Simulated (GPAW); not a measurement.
Crystal: V.

```xyz
1
Lattice="-1.5144 1.5144 1.5144 1.5144 -1.5144 1.5144 1.5144 1.5144 -1.5144" Properties=species:S:1:pos:R:3 pbc="T T T"
V     0.0000    0.0000    0.0000
```

Base run:

| Property | Result |
| --- | --- |
| Program | GPAW 26.7.0 |
| Functional | PBEsol |
| Potentials or basis | PAW data sets generated in the run's folder for this functional |
| Cutoff | 600 eV |
| Basis | pw |
| k mesh | 12 × 12 × 12 |
| Occupations | fermi-dirac, width 0.05 eV |
| Spin | collinear spin, ferromagnetic start |
| Starting moments | [2.0] μB |
| Hubbard terms | V d U = 6 eV |

Its results: pressure 58.8 GPa; net moment 2.63 μB per cell.

Q: The run is repeated on the same cell with these changes: hubbard terms from V d U = 6 eV to none. What comes out?

A: Pressure -10.7 GPa; net moment 0.00 μB per cell.

Caveats: the pressure on the cell as given is tens of GPa (some runs); the U is typed as a test and isn't derived for this compound (some runs).

Wall times: PBEsol band structure, 39 s; PBEsol+U band structure, 51 s. They ran on one thread of Arm Neoverse V1. This isn't a like-for-like benchmark. The hosts were shared, so the times are rough.
